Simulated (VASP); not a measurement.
Here is a VASP 6.6.1 calculation.

File INCAR:

```
SYSTEM = Mg3Sn
ALGO = Fast
DIPOL = 0.5 0.5 0.500
EDIFF = 1E-7
ENCUT = 520
GGA = PE
IDIPOL = 3
ISIF = 2
ISMEAR = 0
LASPH = .TRUE.
LCHARG = .TRUE.
LDIPOL = .TRUE.
LELF = .TRUE.
LREAL = .FALSE.
LVACPOTAV = .TRUE.
LVHAR = .TRUE.
LWAVE = .FALSE.
NELM = 100
PREC = Accurate
SIGMA = 0.05
```

The input KPOINTS:

```
k-points
0
G
  6 6 1
  0 0 0
```

The input POSCAR:

```
Mg3Sn
1.0
    4.4458640767      0.0000000000      0.0000000000
    0.0000000000      4.4458640767      0.0000000000
    0.0000000000      0.0000000000     26.1146601917
Mg Sn
9 3
Direct
    0.5000000000      0.0000000000      0.2871950064
    0.0000000000      0.5000000000      0.2871950064
    0.5000000000      0.5000000000      0.3723170038
    0.5000000000      0.0000000000      0.4574390013
    0.0000000000      0.5000000000      0.4574390013
    0.5000000000      0.5000000000      0.5425609987
    0.5000000000      0.0000000000      0.6276829962
    0.0000000000      0.5000000000      0.6276829962
    0.5000000000      0.5000000000      0.7128049936
    0.0000000000      0.0000000000      0.3723170038
    0.0000000000      0.0000000000      0.5425609987
    0.0000000000      0.0000000000      0.7128049936
```

Potentials or basis: VASP PAW PBE potentials, release 64 (Mg, Sn_d).

Launch:

```bash
$ cat potpaw_PBE.64/Mg/POTCAR potpaw_PBE.64/Sn_d/POTCAR > POTCAR
$ mpirun -np 1 vasp_std > vasp.out
```

Question: What does it give for the work function of the upper face?

Answer: 4.15 eV.

Question: Estimate the work function of the lower face.

Answer: 3.90 eV.

Question: What does it give for the largest force?

Answer: 0.216 eV/Å.

Question: Estimate the band gap on the k mesh.

Answer: None (metal or under the smearing width).

Forces in eV/Å, atoms in the order of the input:
```
Mg   0.000  0.000 -0.177
Mg   0.000  0.000 -0.177
Mg   0.000  0.000  0.006
Mg   0.000  0.000  0.015
Mg   0.000  0.000  0.015
Mg   0.000  0.000  0.015
Mg   0.000  0.000  0.143
Mg   0.000  0.000  0.143
Mg   0.000  0.000  0.216
Sn   0.000  0.000  0.000
Sn   0.000  0.000 -0.200
Sn   0.000  0.000  0.001
```

The VASP run behind this took 4.1 min of wall time on one MPI rank of Intel Xeon 6975P-C (Granite Rapids). The host was shared, so the time is rough.
